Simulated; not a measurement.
**Convergence test, Ti6O**

Computed with DFT PBE, scalar-relativistic, plane waves, PAW.

```
CELL_PARAMETERS angstrom
5.13000 0.00000 0.00000
-2.56500 4.44271 0.00000
0.00000 0.00000 4.74000
ATOMIC_POSITIONS crystal
Ti 0.33300 0.00000 0.25000
Ti 0.00000 0.33300 0.25000
Ti 0.66700 0.66700 0.25000
Ti 0.00000 0.66700 0.75000
Ti 0.66700 0.00000 0.75000
Ti 0.33300 0.33300 0.75000
O 0.00000 0.00000 0.00000
```

```json
{"plane-wave cutoff": "420 eV", "occupation rule": "Gaussian smearing, 0.1 eV", "spin treatment": "unpolarised"}
```

The atoms stay fixed while the k-point mesh is varied. ΔE is the energy extrapolated to zero smearing, less that of the reference run (18×18×14). The cell isn't necessarily relaxed at this level. The meshes are Γ-centred. Pressure is positive in compression.

Times are rough; the reference took 66 s on 2 threads of Intel(R) Xeon(R) Processor @ 2.70GHz (shared host), peak memory 1.6 GiB.

Question: Tried: 1×1×1, 3×3×2, 3×3×4, 6×6×4, 6×6×6, 12×12×8, 12×12×10, 12×12×12, 12×12×14, 18×18×14. From which k-point mesh on does the energy per atom stay within 100, 10 and 1 meV of the reference?

Answer: 3×3×2 for 100 meV, 3×3×4 for 10 meV, 6×6×6 for 1 meV. The reference itself isn't shown to be converged. At 3×3×4, where the energy is within 10 meV, force components still miss by up to 0.025 eV/Å, where the largest force is 0.489 eV/Å.

| mesh | ΔE (meV/atom) | P (GPa) | largest change of a force component (eV/Å) | irreducible points | wall time (s) |
| --- | --- | --- | --- | --- | --- |
| 1×1×1 | 103 | 1.74 | 0.403 | 1 | 0.73 |
| 3×3×2 | 11.4 | -0.28 | 0.156 | 6 | 1.4 |
| 3×3×4 | -4.46 | -0.37 | 0.025 | 10 | 2.1 |
| 6×6×4 | -2.24 | -0.27 | 0.013 | 24 | 4.3 |
| 6×6×6 | -0.86 | -0.22 | 0.009 | 34 | 5.5 |
| 12×12×8 | -0.27 | -0.23 | 0.002 | 131 | 34 |
| 12×12×10 | 0.07 | -0.22 | 0.001 | 162 | 22 |
| 12×12×12 | 0.08 | -0.22 | 0.000 | 193 | 30 |
| 12×12×14 | 0.02 | -0.22 | 0.000 | 224 | 31 |
| 18×18×14 | 0.00 | -0.22 | 0.000 | 458 | 66 |